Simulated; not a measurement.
TePtSe, DFT, PBE, all-electron LAPW, scalar-relativistic, on 1 thread of Arm Neoverse V2 (shared host).

Command: `dft run input.yaml --threads 1 --pin off --max-ram 3072MiB --backend cpu --events-out ev --progress --plain --runs-dir out`

```yaml
crystal:
  lattice:
    - [3.9076674072, 0.0, 0.0]
    - [-1.9538337036, 3.3841392442, 0.0]
    - [0.0, 0.0, 5.34241448]
  atoms:
    - { symbol: Te, position: [0.0, 0.0, 0.25261467] }
    - { symbol: Pt, position: [0.3333333333, 0.6666666667, 0.99248566] }
    - { symbol: Se, position: [0.6666666667, 0.3333333333, 0.75489867] }
kpoints:
  mp_grid: { grid: [9, 9, 6] }
scf:
  occupations: { method: fermi_dirac, width: 0.05 }
hamiltonian:
  xc: pbe
  pseudopotentials: { kind: all_electron, lapw: { basis_error: 0.001 } }
output:
  forces: true
  stress: true
  eigenvalues: true
  populations: true
```

Question: How large is the problem that the program sets up?

Answer: 62 irreducible k-points, 795 plane waves at Γ, 54 bands.

Question: About how long does it take, and how much memory?

Answer: 110 s of wall time for 9 SCF iterations, with a peak of 0.66 GiB. Times on shared machines scatter by tens of per cent.
